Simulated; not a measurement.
# NbI4: one candidate structure

Where does NbI4 go from the start given, structure listed in a database for this formula (Cmc2_1, No. 36)?

Computed with an electronic-structure code (DFT PBE, scalar-relativistic, plane waves, PAW, unless a step's input says otherwise).

### Step 1. The structure to begin with

Symmetry: Cmc2_1, No. 36, orthorhombic system. Conventional cell: a = 7.805 Å, b = 13.746 Å, c = 14.481 Å, α = 90.00°, β = 90.00°, γ = 90.00°. Nb (site symmetry 1) has 6 I at 2.72 to 2.95 Å as nearest neighbours. I (site symmetry 1) is surrounded by 1 Nb at 2.72 Å. Around I (site symmetry m) lie 2 Nb at 2.95 Å. I (site symmetry m) is surrounded by 2 Nb at 2.77 Å.

As a file:

```
Nb I
1.0
     3.90236   -6.87311    0.00000
     3.90236    6.87311    0.00000
     0.00000    0.00000   14.48061
Nb I
4 16
Direct
  0.08874 0.33645 0.62291
  0.91126 0.66355 0.12291
  0.66355 0.91126 0.62291
  0.33645 0.08874 0.12291
  0.76782 0.74132 0.96820
  0.26116 0.73884 0.54871
  0.25868 0.23218 0.96820
  0.50931 0.49069 0.19765
  0.74198 0.25802 0.53761
  0.23218 0.25868 0.46820
  0.47738 0.01046 0.27822
  0.99014 0.00986 0.20867
  0.25802 0.74198 0.03761
  0.98954 0.52262 0.27822
  0.52262 0.98954 0.77822
  0.01046 0.47738 0.77822
  0.49069 0.50931 0.69765
  0.00986 0.99014 0.70867
  0.74132 0.76782 0.46820
  0.73884 0.26116 0.04871
```

### Step 2. Probe: one point at the start

Contents of input.yaml:

```yaml
crystal:
  lattice:
    - [3.9023605327, -6.8731055519, 0.0]
    - [3.9023605327, 6.8731055519, 0.0]
    - [0.0, 0.0, 14.48061254]
  atoms:
    - { symbol: Nb, position: [0.08874299, 0.33645161, 0.62290827] }
    - { symbol: Nb, position: [0.91125701, 0.66354839, 0.12290827] }
    - { symbol: Nb, position: [0.66354839, 0.91125701, 0.62290827] }
    - { symbol: Nb, position: [0.33645161, 0.08874299, 0.12290827] }
    - { symbol: I, position: [0.76782146, 0.74132278, 0.96820277] }
    - { symbol: I, position: [0.26115863, 0.73884137, 0.54870799] }
    - { symbol: I, position: [0.25867722, 0.23217854, 0.96820277] }
    - { symbol: I, position: [0.50931482, 0.49068518, 0.19765398] }
    - { symbol: I, position: [0.7419823, 0.2580177, 0.53761001] }
    - { symbol: I, position: [0.23217854, 0.25867722, 0.46820277] }
    - { symbol: I, position: [0.47738437, 0.01046303, 0.27822095] }
    - { symbol: I, position: [0.99013808, 0.00986192, 0.20866506] }
    - { symbol: I, position: [0.2580177, 0.7419823, 0.03761001] }
    - { symbol: I, position: [0.98953697, 0.52261563, 0.27822095] }
    - { symbol: I, position: [0.52261563, 0.98953697, 0.77822095] }
    - { symbol: I, position: [0.01046303, 0.47738437, 0.77822095] }
    - { symbol: I, position: [0.49068518, 0.50931482, 0.69765398] }
    - { symbol: I, position: [0.00986192, 0.99013808, 0.70866506] }
    - { symbol: I, position: [0.74132278, 0.76782146, 0.46820277] }
    - { symbol: I, position: [0.73884137, 0.26115863, 0.04870799] }
basis:
  ecutwfc: 420
kpoints:
  mp_grid: { grid: [4, 4, 2] }
hamiltonian:
  xc: pbe
scf:
  occupations: { method: gaussian, width: 0.1 }
  lower_state_search: "off"
output:
  forces: true
  stress: true
  eigenvalues: true
```

The run is started by

```sh
dft run input.yaml --threads 4 --pin off --max-ram 10240MiB --backend cpu --events-out ev --progress --plain --runs-dir out
```

The log of the run (excerpt; [...] marks lines left out):

```text
[...]
SCF converged after 8 iterations
Free energy (F): -138425.114295 eV
[...]
E sigma→0 (E₀):  -138425.114277 eV
Entropy (-TS):   -0.000035 eV (-0.002 meV/atom)
Fermi energy:    6.291961 eV
[...]
--- Forces (eV/Å), atoms counted from 1 ---
  atom   1  Nb     0.05272829     0.00083392    -0.00104322
  atom   2  Nb    -0.05272829    -0.00083392    -0.00104322
  atom   3  Nb    -0.05272829     0.00083392    -0.00104322
  atom   4  Nb     0.05272829    -0.00083392    -0.00104322
  atom   5  I      0.01620016    -0.03222596     0.03846350
  atom   6  I      0.00000000    -0.06744011     0.06211413
  atom   7  I     -0.01620016    -0.03222596     0.03846350
  atom   8  I      0.00000000    -0.04921937    -0.06883468
[...]
--- Stress (GPa, compression-positive) ---
        0.068049       0.000000       0.000000
        0.000000       0.252494       0.000000
        0.000000       0.000000       0.295860
  P = ⅓ Tr σ = 0.2055 GPa (2.055 kbar)
--- Band table (eV; the first three rows and the last of 14) ---
[...]
```

It took 25 s on 4 threads of Intel Xeon 6975P-C (Granite Rapids), shared host; peak memory 3.4 GiB.

The probe gives pressure 0.2 GPa, largest force 0.09 eV/Å, gap on this mesh 0.49 eV. The gap decides the next run's mesh: 6×6×4 points and a smearing of 0.02 eV.

### Step 3. The relaxation

Changes to input.yaml since step 2:

```diff
@@ -29,3 +29,3 @@
 kpoints:
-  mp_grid: { grid: [4, 4, 2] }
+  mp_grid: { grid: [6, 6, 4] }
 hamiltonian:
@@ -33,4 +33,3 @@
 scf:
-  occupations: { method: gaussian, width: 0.1 }
-  lower_state_search: "off"
+  occupations: { method: gaussian, width: 0.02 }
 output:
@@ -39 +38,6 @@
   eigenvalues: true
+relax:
+  adjacent_minimum: "off"
+  f_tol: 0.01
+  max_steps: 80
+  cell: { stress_tol: 0.05 }
```

The run is started by

```sh
dft run input.yaml --threads 4 --pin off --max-ram 10240MiB --backend cpu --events-out ev --progress --plain --runs-dir out
```

The log of the run:

```text
Warning: RAYON_NUM_THREADS=4 ignored (pool sized by the plan → 4); use --threads N
Engine: dft, x86_64-unknown-linux-gnu
Pseudopotentials: kind: paw
Pseudopotential: Nb, paw, valence charge 13, recommended cutoff 420 eV (normal), Nb.paw
Pseudopotential: I, paw, valence charge 17, recommended cutoff 420 eV (normal), I.paw
Functional definition: PBE
  parameter kappa = 0.804
  parameter beta = 0.06672455060314922
  exchange = pbe_x(kappa = kappa, mu = beta*pi^2/3)
  correlation = pbe_c(beta = beta)
Crystal: 20 atoms, lattice volume = 776.779 Å³
Basis set: ecut = 420 eV, 15195 PW (Γ), exchange–correlation on 108×108×200 points (8 copies of the dense FFT grid, shifted against one another)
Bands: 195, of which v1, the nominal top of the filled ones, is band 162 counted from 1 (161 counted from 0)
Symmetry: 4 space group operations
Space group: Cmc21 (ITA 36), of the structure as read, at distance tolerance 9.2e-5 Å
k-points: 39 of 144 (time reversal used)
Non-local potential: Nb, projectors of the file, l = 0: 3, l = 1: 2, l = 2: 2, l = 3: 1
Non-local potential: I, projectors of the file, l = 0: 2, l = 1: 2, l = 2: 2, l = 3: 2
PAW form: soft (Blöchl's): semilocal exchange-correlation on the pseudo side does not see the compensation charge
PAW one-centre angular grid: Nb, 590 points (default); XC on 64 Gauss nodes
PAW one-centre angular grid: I, 590 points (default); XC on 64 Gauss nodes
Initial density: superposition of atomic densities (neutral atoms: chi_scale 0, normalization atom), corrected by the library's trained network
Initial wavefunctions: pseudopotential atomic-orbital guess
Functional: x = pbe(κ = 0.804, μ = 0.2195149727645171), c = pbe(β = 0.06672455060314922)
SCF iter   1: F=—  HF=-138425.123484 eV  |F-HF|=—  |Δ(HF+E_count)|=         —  Δρ=3.63e-3  dr2=1.83e-1  ethr=1.77e-3  ⟨swp⟩=6.3  Hψ=29513  notcnv=0  defer=535
preconditioner: auto → Resta (q_TF=auto, 2.358 Å⁻¹)  ε∞=4.3  [insulator: Δε(μ)=0.552 eV  Ē_g=8.457 eV  σ=0.020 eV  W_gap=1.00  n_scr=160 (ndim 8)  ℏωp=15.3 eV  f_vac=0.122  D(μ)=0.00/eV (n_scr^D=0)  ε∞_Penn≈4.3]
SCF iter   2: F=—  HF=-138425.123304 eV  |F-HF|=—  |Δ(HF+E_count)|=   1.80e-4  Δρ=2.12e-3  dr2=1.03e-1  ethr=5.64e-5  ⟨swp⟩=3.0  Hψ=11681  notcnv=0  defer=1005
SCF iter   3: F=—  HF=-138425.113892 eV  |F-HF|=—  |Δ(HF+E_count)|=   9.41e-3  Δρ=1.17e-3  dr2=8.13e-3  ethr=3.17e-5  ⟨swp⟩=2.0  Hψ=8834  notcnv=0  defer=1005
SCF iter   4: F=—  HF=-138425.115238 eV  |F-HF|=—  |Δ(HF+E_count)|=   1.35e-3  Δρ=1.80e-4  dr2=3.96e-4  ethr=2.51e-6  ⟨swp⟩=2.0  Hψ=13170  notcnv=0  defer=1005
SCF iter   5: F=—  HF=-138425.115341 eV  |F-HF|=—  |Δ(HF+E_count)|=   1.03e-4  Δρ=4.99e-5  dr2=2.72e-5  ethr=1.22e-7  ⟨swp⟩=2.0  Hψ=9597  notcnv=0  defer=1005
SCF iter   6: F=—  HF=-138425.115346 eV  |F-HF|=—  |Δ(HF+E_count)|=   4.42e-6  Δρ=1.47e-5  dr2=2.73e-6  ethr=8.38e-9  ⟨swp⟩=2.0  Hψ=9365  notcnv=0  defer=1005
SCF iter   7: F=—  HF=-138425.115348 eV  |F-HF|=—  |Δ(HF+E_count)|=   2.40e-6  Δρ=5.05e-6  dr2=2.97e-7  ethr=8.43e-10  ⟨swp⟩=2.0  Hψ=12762  notcnv=0  defer=1005
SCF iter   8: F=-138425.115348 eV  HF=-138425.115348 eV  |F-HF|=2.44e-8  |Δ(HF+E_count)|=   2.33e-7  Δρ=1.38e-6  dr2=2.31e-8  ethr=3.09e-11  ⟨swp⟩=16.9  Hψ=43964  notcnv=0
SCF 1 converged in 8 iterations: F = -138425.115348 eV  dr2 = 2.31e-8
relax step   1: F+E_penalty+E_count = -138425.11534840 eV  Δ(F+E_penalty+E_count) = +0.000e0 eV  max|allowed force component| = 6.875e-2 eV/Å  Δτ_max = 0.0000 Å  P = +0.204 GPa  Ω = 776.779 Å³  (8 SCF iters, dr2 threshold 1.00e-7 eV, accepted)
[... from here on, the SCF cycles and remarks between the steps are left out ...]
relax step   2: F+E_penalty+E_count = -138425.16879663 eV  Δ(F+E_penalty+E_count) = -5.345e-2 eV  max|allowed force component| = 1.195e-1 eV/Å  Δτ_max = 0.0970 Å  P = +0.256 GPa  Ω = 823.220 Å³  energy of the carried Pulay correction = -4.597e-3 eV  (8 SCF iters, dr2 threshold 2.95e-7 eV, accepted)
relax step   3: F+E_penalty+E_count = -138425.20203724 eV  Δ(F+E_penalty+E_count) = -3.324e-2 eV  max|allowed force component| = 3.835e-2 eV/Å  Δτ_max = 0.0408 Å  P = +0.041 GPa  Ω = 841.680 Å³  energy of the carried Pulay correction = -6.352e-3 eV  (7 SCF iters, dr2 threshold 8.93e-7 eV, accepted)
relax step   4: F+E_penalty+E_count = -138425.20647552 eV  Δ(F+E_penalty+E_count) = -4.438e-3 eV  max|allowed force component| = 7.841e-2 eV/Å  Δτ_max = 0.0260 Å  P = +0.061 GPa  Ω = 854.955 Å³  energy of the carried Pulay correction = -7.589e-3 eV  (8 SCF iters, dr2 threshold 9.19e-8 eV, accepted)
relax step   5: F+E_penalty+E_count = -138425.20920821 eV  Δ(F+E_penalty+E_count) = -2.733e-3 eV  max|allowed force component| = 1.013e-2 eV/Å  Δτ_max = 0.0093 Å  P = +0.039 GPa  Ω = 859.484 Å³  energy of the carried Pulay correction = -8.006e-3 eV  (6 SCF iters, dr2 threshold 3.84e-7 eV, accepted)
relax step   6: F+E_penalty+E_count = -138425.20921490 eV  Δ(F+E_penalty+E_count) = -6.690e-6 eV  max|allowed force component| = 6.498e-3 eV/Å  Δτ_max = 0.0056 Å  P = -0.006 GPa  Ω = 862.872 Å³  energy of the carried Pulay correction = -8.317e-3 eV  (8 SCF iters, dr2 threshold 7.21e-9 eV, accepted)
relax step   7: F+E_penalty+E_count = -138425.21656174 eV  Δ(F+E_penalty+E_count) = -7.347e-3 eV  max|allowed force component| = 6.658e-3 eV/Å  Δτ_max = 0.0000 Å  P = -0.008 GPa  Ω = 862.872 Å³  stress off target by 1.25e-2 GPa  SCF on the basis re-selected at this cell (its energy is not comparable with the rows above)  (10 SCF iters)
basis re-selected at this cell: Δ(F+E_penalty+E_count) = -7.347e-3 eV, ΔP = -0.001 GPa vs the last step (what re-selecting the basis moved, of the pressure what is left beyond the Pulay correction that the steps carried, after the strain that the cell walked since its last selection, with what the two solves' SCF thresholds leave and, on support functions, any second-order correction that the steps lacked; it is no measure of the basis error at this ecutwfc). The dense FFT grid was sized anew with the basis: this SCF ran on 60×60×108 points, the steps before it on 54×54×100, so part of this shift can come from that change (see relax.cell in the input reference). This SCF's stress stands 1.25e-2 GPa from its target on what of the cell is left free (relax.cell.stress_tol is 5.00e-2 GPa) and its largest allowed force component is 6.66e-3 eV/Å (relax.f_tol is 1.00e-2 eV/Å): within both
SCF converged after 10 iterations
Free energy (F): -138425.216562 eV
Harris-Foulkes:  -138425.216562 eV  (|F-HF|=1.16e-10)
Internal energy: -138425.216562 eV  (E = F + TS)
E sigma→0 (E₀):  -138425.216562 eV
Fermi energy:    5.149099 eV
--- Per-component energies (eV) ---
  E_band       = -7358.852559
  E_kinetic    = 4575.554098
  E_local      = -43950.990349  (includes V_loc(G=0)·N_el)
  E_nonlocal   = -977.773290
  E_hartree    = 21486.114702
  E_xc         = -2738.162170
  E_vxc        = -2891.424075  (∫ρ·V_xc dr)
  E_paw        = -89349.051098  (= ΣΔE_a)
  E_vpaw       = -7086.446993  (= ΣTr[D̂ρ^β])
  E_aug_tail   = -0.000086  (compensation charges beyond the density's cutoff)
  E_ewald      = -27470.908368
  E_smearing   = -0.000000  (= −TS)
  E_closure    = 0.000000  (closes the sum)
  Σ components = -138425.216562   (vs F -138425.216562, Δ=0.00e0)
--- Forces (eV/Å), atoms counted from 1 ---
  atom   1  Nb     0.00259405     0.00356265    -0.00227743
  atom   2  Nb    -0.00259405    -0.00356265    -0.00227743
  atom   3  Nb    -0.00259405     0.00356265    -0.00227743
  atom   4  Nb     0.00259405    -0.00356265    -0.00227743
  atom   5  I      0.00051734    -0.00007815     0.00083687
  atom   6  I      0.00000000    -0.00299852     0.00306972
  atom   7  I     -0.00051734    -0.00007815     0.00083687
  atom   8  I      0.00000000     0.00385322     0.00197995
  atom   9  I      0.00000000    -0.00531064     0.00582483
  atom  10  I     -0.00051734     0.00007815     0.00083687
  atom  11  I     -0.00089307     0.00046935    -0.00091595
  atom  12  I      0.00000000    -0.00665790    -0.00616111
  atom  13  I      0.00000000     0.00531064     0.00582483
  atom  14  I      0.00089307     0.00046935    -0.00091595
  atom  15  I      0.00089307    -0.00046935    -0.00091595
  atom  16  I     -0.00089307    -0.00046935    -0.00091595
  atom  17  I      0.00000000    -0.00385322     0.00197995
  atom  18  I      0.00000000     0.00665790    -0.00616111
  atom  19  I      0.00051734     0.00007815     0.00083687
  atom  20  I      0.00000000     0.00299852     0.00306972
  max |Σ_I F_I| component: 7.09e-7 eV/Å
--- Stress (GPa, compression-positive) ---
       -0.012526       0.000000       0.000000
        0.000000      -0.011031       0.000000
        0.000000       0.000000       0.000594
  P = ⅓ Tr σ = -0.0077 GPa (-0.077 kbar)
--- Band table (eV; the first three rows and the last of 39) ---
  k-point 0: bands = ["-50.8041", "-50.8041", "-50.7963", "-50.7963", "-40.2681", "-40.2681", "-40.2665", "-40.2665", "-40.2574", "-40.2574", "-40.2560", "-40.2560", "-40.2007", "-40.2007", "-40.1991", "-40.1991", "-40.1976", "-40.1976", "-40.1961", "-40.1961", "-40.1836", "-40.1835", "-40.1819", "-40.1819", "-39.6505", "-39.6505", "-39.6503", "-39.6503", "-39.6450", "-39.6450", "-39.6446", "-39.6446", "-39.5712", "-39.5712", "-39.5652", "-39.5652", "-39.5385", "-39.5385", "-39.5328", "-39.5328", "-39.5236", "-39.5236", "-39.5176", "-39.5176", "-39.4063", "-39.4062", "-39.4058", "-39.4058", "-39.4041", "-39.4041", "-39.4036", "-39.4036", "-39.3809", "-39.3809", "-39.3809", "-39.3808", "-39.3796", "-39.3796", "-39.3796", "-39.3796", "-39.3785", "-39.3785", "-39.3781", "-39.3781", "-39.3770", "-39.3770", "-39.3766", "-39.3766", "-39.3365", "-39.3365", "-39.3364", "-39.3364", "-39.3360", "-39.3360", "-39.3348", "-39.3348", "-39.3346", "-39.3346", "-39.3345", "-39.3345", "-39.3341", "-39.3341", "-39.3330", "-39.3330", "-27.0178", "-27.0178", "-27.0076", "-27.0076", "-26.7734", "-26.7734", "-26.7646", "-26.7646", "-26.7519", "-26.7519", "-26.6470", "-26.6470", "-8.1156", "-8.0883", "-7.7913", "-7.7867", "-7.3173", "-7.3123", "-7.0921", "-7.0681", "-7.0268", "-7.0050", "-6.9665", "-6.9665", "-6.8813", "-6.8807", "-6.6917", "-6.6911", "0.3910", "0.3915", "0.4915", "0.5799", "1.1208", "1.1233", "1.1899", "1.1902", "1.2383", "1.4041", "1.4312", "1.4514", "1.5486", "1.5569", "1.6483", "1.7559", "1.8482", "1.8593", "1.8604", "2.1058", "2.3504", "2.3518", "2.6198", "2.8236", "2.8251", "2.8267", "2.9653", "2.9759", "3.0902", "3.0910", "3.1656", "3.1948", "3.2220", "3.4269", "3.4410", "3.5683", "3.7573", "3.9382", "3.9392", "3.9851", "4.0263", "4.0423", "4.0559", "4.1842", "4.2375", "4.3717", "4.6233", "4.6374", "4.8914", "4.8933", "5.4042", "5.4151", "5.7015", "5.7024", "5.8045", "5.8655", "6.3947", "6.4222", "6.6318", "6.6395", "7.5814", "7.5849", "7.5919", "7.7012", "7.7074", "7.7503", "7.7507", "7.9583", "9.2011", "9.8337", "9.9507", "9.9527", "10.2029", "10.4081", "10.4881", "10.5544", "10.5546", "10.7703", "10.8942", "10.9159", "11.0549", "11.1608", "11.1763"]
[... 3 lines left out ...]
--- Relaxed structure (6 steps of the walk, 6 accepted, 1 SCFs on fresh bases) ---
  F+E_penalty+E_count = -138425.21656174 eV   max|allowed force component| = 6.658e-3 eV/Å   (the final SCF, on the basis selected at the relaxed cell)
  cell:  # Å, volume = 862.8720 Å³
    - [3.902010592801405, -7.202041070416631, 0.0]
    - [3.902010592801405, 7.202041070416631, 0.0]
    - [0.0, 0.0, 15.352260513195118]
  atoms:
    - { symbol: Nb, position: [0.08856465600468727, 0.33920026864407865, 0.6231444374476368] }
    - { symbol: Nb, position: [0.9114353439953127, 0.6607997313559213, 0.1231444374476369] }
    - { symbol: Nb, position: [0.6607997313559213, 0.9114353439953127, 0.6231444374476368] }
    - { symbol: Nb, position: [0.3392002686440787, 0.08856465600468724, 0.1231444374476369] }
    - { symbol: I, position: [0.7770238216216915, 0.7351805404720914, 0.9763809799748514] }
    - { symbol: I, position: [0.26505004499839335, 0.7349499550016069, 0.5543837674347631] }
    - { symbol: I, position: [0.26481945952790864, 0.2229761783783085, 0.9763809799748514] }
    - { symbol: I, position: [0.5159208490556787, 0.48407915094432113, 0.19185788797787726] }
    - { symbol: I, position: [0.7465046521090396, 0.2534953478909604, 0.5426393059260354] }
    - { symbol: I, position: [0.2229761783783085, 0.26481945952790864, 0.47638097997485146] }
    - { symbol: I, position: [0.47303038362161376, 0.013521365873744112, 0.26989317136338004] }
    - { symbol: I, position: [0.9970740575443948, 0.0029259424556051794, 0.20358288108958744] }
    - { symbol: I, position: [0.2534953478909604, 0.7465046521090396, 0.04263930592603532] }
    - { symbol: I, position: [0.9864786341262559, 0.5269696163783861, 0.26989317136338004] }
    - { symbol: I, position: [0.5269696163783861, 0.9864786341262559, 0.7698931713633798] }
    - { symbol: I, position: [0.013521365873744112, 0.47303038362161376, 0.7698931713633798] }
    - { symbol: I, position: [0.48407915094432113, 0.5159208490556787, 0.6918578879778771] }
    - { symbol: I, position: [0.0029259424556051794, 0.9970740575443948, 0.7035828810895874] }
    - { symbol: I, position: [0.7351805404720914, 0.7770238216216915, 0.47638097997485146] }
    - { symbol: I, position: [0.7349499550016069, 0.26505004499839335, 0.054383767434763135] }
```

Wall time 13 min (4 threads of Intel Xeon 6975P-C (Granite Rapids), shared host); peak memory 6.1 GiB.

Relaxation path:

```csv
step,energy from step 1 (eV/cell),largest force component (eV/Å),pressure (GPa),volume (Å³)
1,0.0000,0.0688,0.20,776.78
2,-0.0534,0.1195,0.26,823.22
3,-0.0867,0.0383,0.04,841.68
4,-0.0911,0.0784,0.06,854.95
5,-0.0939,0.0101,0.04,859.48
6,-0.0939,0.0065,-0.01,862.87
7,-0.1012,0.0067,-0.01,862.87
```

Step 1 is the start. Step 7 repeats the geometry before it on a plane-wave basis chosen anew for that cell, so its energy need not be comparable with the rows above.

Lengths and angles in the start's conventional setting:

|  | before | after | change |
| --- | --- | --- | --- |
| a (Å) | 7.805 | 7.804 | 0.0 % |
| b (Å) | 13.746 | 14.404 | +4.8 % |
| c (Å) | 14.481 | 15.352 | +6.0 % |
| volume (Å³/atom) | 38.84 | 43.14 | +11.1 % |
| shortest distance (Å) | 2.718 | 2.719 | 0.0 % |
| space group (0.01 Å) | Cmc2_1 | Cmc2_1 | same |

The end holds layers, chains or molecules that no bond joins, and this functional has no dispersion term, so the space between them comes out too large.

Forces and stress were held to the start's 4 operations: a distortion of lower symmetry was not tested.

(Part 1 of 2 ends here.)
